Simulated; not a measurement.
The system is CuTe.

```xyz
4
Lattice="3.1550 0.0000 0.0000 0.0000 4.0920 0.0000 0.0000 0.0000 6.9560" Properties=species:S:1:pos:R:3 pbc="T T T"
Te    1.5775    2.0460    5.4166
Te    0.0000    0.0000    1.5394
Cu    1.5775    0.0000    3.8070
Cu    0.0000    2.0460    3.1490
```

Program: an electronic-structure code. Alike in all runs: potentials or basis built-in PAW; cell as given; smearing fermi-dirac 0.05 eV. Hardware: 2 threads of Intel(R) Xeon(R) Processor @ 2.50GHz (Skylake/Cascade Lake), on a shared host.

Task: Order these runs on this cell by their wall time, lowest first.
A. task band structure; level r2SCAN; spin off; k mesh 8 × 7 × 4; cutoff (eV) 500; points for each segment of the path 14
B. task band structure; level PBEsol; spin SOC, no magnetisation; k mesh 8 × 7 × 4; cutoff (eV) 420; points for each segment of the path 14
C. task density of states; level PBEsol; spin off; k mesh 8 × 6 × 4; cutoff (eV) 420

Result: C (25 s), A (58 s), B (210 s).

Caveats: spin-orbit coupling is left out, which moves the levels of the heavy elements (some runs).
